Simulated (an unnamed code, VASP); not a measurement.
## Ni in VASP and in the unnamed code

POSCAR

```
Ni
1.0
    0.0000000000      1.7679500000      1.7679500000
    1.7679500000      0.0000000000      1.7679500000
    1.7679500000      1.7679500000      0.0000000000
Ni
1
Direct
    0.0000000000      0.0000000000      0.0000000000
```

Contents of INCAR.step1:

```
SYSTEM = Ni
PREC = Accurate ; ENCUT = 520
ISMEAR = -1 ; SIGMA = 0.05
LREAL = .FALSE. ; LASPH = .TRUE.
NELM = 80 ; NBANDS = 11
GGA = PE ; ALGO = Normal
EDIFF = 1E-4 ; LWAVE = .TRUE.
LCHARG = .FALSE.
```

Contents of INCAR.step2:

```
SYSTEM = Ni
PREC = Accurate ; ENCUT = 520
EDIFF = 1E-7 ; ISMEAR = -1
SIGMA = 0.05 ; LREAL = .FALSE.
LASPH = .TRUE. ; NELM = 80
ALGO = Normal ; ISIF = 2
LWAVE = .FALSE. ; LCHARG = .TRUE.
METAGGA = R2SCAN ; LMIXTAU = .TRUE.
LELF = .TRUE. ; LVHAR = .TRUE.
NBANDS = 11 ; ISTART = 1
```

The input KPOINTS:

```
Automatic mesh
0
G
  14 14 14
  0 0 0
```

Input for the unnamed code:

```yaml
crystal:
  lattice:
    - [0.0, 1.76795, 1.76795]
    - [1.76795, 0.0, 1.76795]
    - [1.76795, 1.76795, 0.0]
  atoms:
    - { symbol: Ni, position: [0.0, 0.0, 0.0] }
hamiltonian:
  xc: r2scan
  pseudopotentials: { kind: paw }
basis:
  ecutwfc: 500
kpoints:
  mp_grid: { grid: [14, 14, 14] }
scf:
  occupations: { method: fermi_dirac, width: 0.05 }
  lower_state_search: "off"
output:
  forces: true
  stress: true
  write_density: true
  write_potential: true
  elf: true
  volumetric_format: npy
```

Alike in both runs: task single point; functional r2SCAN; k mesh 14 × 14 × 14; occupations fermi-dirac, width 0.05 eV; no spin polarisation.

|  | VASP | unnamed code |
| --- | --- | --- |
| version | VASP 6.6.1 | unnamed code |
| potentials or method | VASP PAW PBE potentials, release 64 (Ni) | PAW, plane waves, scalar-relativistic |
| plane-wave cutoff (eV) | 520 | 500 |
| valence electrons in the cell | 10 | 18 |

The unnamed code gave:

| Property | Result |
| --- | --- |
| pressure (GPa) | -12.2 |

**Question.** Estimate VASP's values.

**Answer.** Pressure (GPa): -11.6.

The two sets of potentials don't hold the same shells in valence.

Caveats: the PAW data sets were made with another functional, which shifts forces and pressure a little (VASP); the run has no spin polarisation. Spin polarisation is off, so any magnetic state and its effect on volume and gap are missing.

Time and hardware:

- unnamed code: 1.9 s of wall time on 2 threads of an Arm Neoverse V1, started by `dft run input.yaml --threads 2 --pin off --max-ram 5120MiB --backend cpu --events-out ev --progress --plain --runs-dir out`.

Each time is that of a single run on a host shared with other jobs, which can slow it. A run may also have computed things that aren't shown. The unnamed code was a development build. These times show the scale of the cost.
